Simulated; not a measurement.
# TiAu: the change of pressure with volume per atom

Periodic Kohn-Sham DFT of a crystal at fixed atoms; pressure and stress are positive in compression; the energy is the free energy less that of spherical unpolarised free atoms; site moments are those in the method's own spheres, positive along +z. The results are calculated, by an electronic-structure code.

Cell of the first row (space group Pm-3m, No. 221):
```
cell vectors (Å)
   3.1881     0.0000     0.0000
   0.0000     3.1881     0.0000
   0.0000     0.0000     3.1881
atoms (fractions of the cell vectors)
Ti  0.50000  0.50000  0.50000
Au  0.00000  0.00000  0.00000
```

Settings of every row: method frozen-core PAW; functional PBE; relativity scalar; k mesh 10x10x10; filling fermi-dirac; smearing width 0.08 eV; wave cutoff 420 eV; paw set soft_2.

Atom start moment: 0 on all atoms.

Limits: no spin-orbit coupling on heavy atoms.

```
row  volume per atom (Å³)  pressure (GPa)
  1                16.202          11.869
  2                16.711           6.255
  3                17.228               ?
  4                17.744          -2.625
  5                18.261          -6.037
```

Question: what pressure should row 3 give?

Worked fit of pressure. Take u = (V_r/V)^(2/3) − 1 with V_r = 17.227 Å³ an atom, which is twice the finite (Eulerian) strain; such expansions in the strain, on which the Birch-Murnaghan equation of state is built, carry the rest volume and the bulk modulus. The shown rows have u = 0.04174, 0.02048, -0.01952, -0.03811. Least squares give pressure = 1.4389 + 221.712 × u + 673.02 × u² GPa; a straight line predicts inner rows, each left out in turn, worse (root mean square 0.62 against 0.018 GPa). The rows lie off it by 0.003, -0.007, 0.007, -0.004 (root mean square 0.0055 GPa). The pressure vanishes at u = -0.0066, or V = 17.4 Å³ an atom, and there the bulk modulus at fixed shape and fractions is B = −V dP/dV = (2/3)(1 + u) dP/du = 141 GPa. The withheld row has u = -4e-05, so the fit gives 1.4389 + 221.712 × (-4e-05) + 673.02 × (-4e-05)² = 1.430 GPa.

The calculation gave 1.434 GPa. The fit lies 0.004 GPa (0.022 % of the column's range) below it; its largest miss of a shown row is 0.007 GPa.

Timing: 5 timed runs behind this (inputs of 2 atoms) took 3.6 to 14 s of wall time each (median 4.5 s), on one thread of AMD EPYC 7R13 (Zen 3). Launch command: `dft run input.yaml --threads 1 --pin off --max-ram 2048MiB --backend cpu --events-out ev --progress --plain --runs-dir out`. The hosts were shared with other jobs. The program was a development build.
